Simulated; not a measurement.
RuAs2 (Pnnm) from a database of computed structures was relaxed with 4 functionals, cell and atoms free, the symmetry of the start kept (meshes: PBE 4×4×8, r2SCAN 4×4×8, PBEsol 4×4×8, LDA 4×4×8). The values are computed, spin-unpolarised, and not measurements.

The LDA result:
```
As Ru
1.0
     5.39242    0.00000    0.00000
     0.00000    6.12807    0.00000
     0.00000    0.00000    2.94948
As Ru
4 2
Cartesian
  1.7751 5.3010 1.4747
  3.6174 0.8271 1.4747
  0.9211 2.2370 0.0000
  4.4713 3.8911 0.0000
  2.6962 3.0640 1.4747
  0.0000 0.0000 0.0000
```

The symmetry is Pnnm (No. 58, orthorhombic); a = 5.392 Å, b = 6.128 Å, c = 2.949 Å in the conventional setting, 16.24 Å³ an atom. Around As lie 3 Ru at 2.42–2.45 Å and 1 As at 2.48 Å; around Ru lie 6 As at 2.42–2.45 Å.

**Question.** Order the functionals by the relaxed volume, smallest first.
A. PBEsol
B. r2SCAN
C. LDA
D. PBE

**Answer.** C (16.24 Å³/atom), A (16.54 Å³/atom), B (16.86 Å³/atom), D (17.16 Å³/atom).

**Question.** How does the cell change with PBE?

**Answer.** a = 5.483 Å, b = 6.239 Å, c = 3.010 Å; the volume differs by +5.6 % from LDA's. Around As lie 3 Ru at 2.46–2.49 Å and 1 As at 2.52 Å; around Ru lie 6 As at 2.46–2.49 Å.

**Question.** What lattice does r2SCAN give?

**Answer.** a = 5.436 Å, b = 6.203 Å, c = 3.000 Å; the volume differs by +3.8 % from LDA's. Around As lie 3 Ru at 2.46–2.48 Å and 1 As at 2.49 Å; around Ru lie 6 As at 2.46–2.48 Å.

**Question.** Held at the r2SCAN cell, what mean stress do LDA and PBE find, and does its sign point to their own minimum?

**Answer.** Yes. LDA -6.04 GPa, and its relaxed volume is -3.6 % from r2SCAN's; PBE +3.02 GPa, and its relaxed volume is +1.8 % from r2SCAN's. Compression counts positive, so a positive stress asks for a larger cell.

Wall-clock times with 6 atoms in the input: LDA single point, 8.2 s; PBE band structure, 15 s; PBE relaxation, 25 s; LDA relaxation, 27 s; PBEsol relaxation, 31 s; r2SCAN relaxation, 56 s. They ran on 2 threads of AMD EPYC 7R13 (Zen 3). Launch command: `dft run input.yaml --threads 2 --pin off --max-ram 29491MiB --backend cpu --events-out ev --progress --plain --runs-dir out`. This isn't a like-for-like benchmark. The hosts were shared with other jobs. The program was a development build.
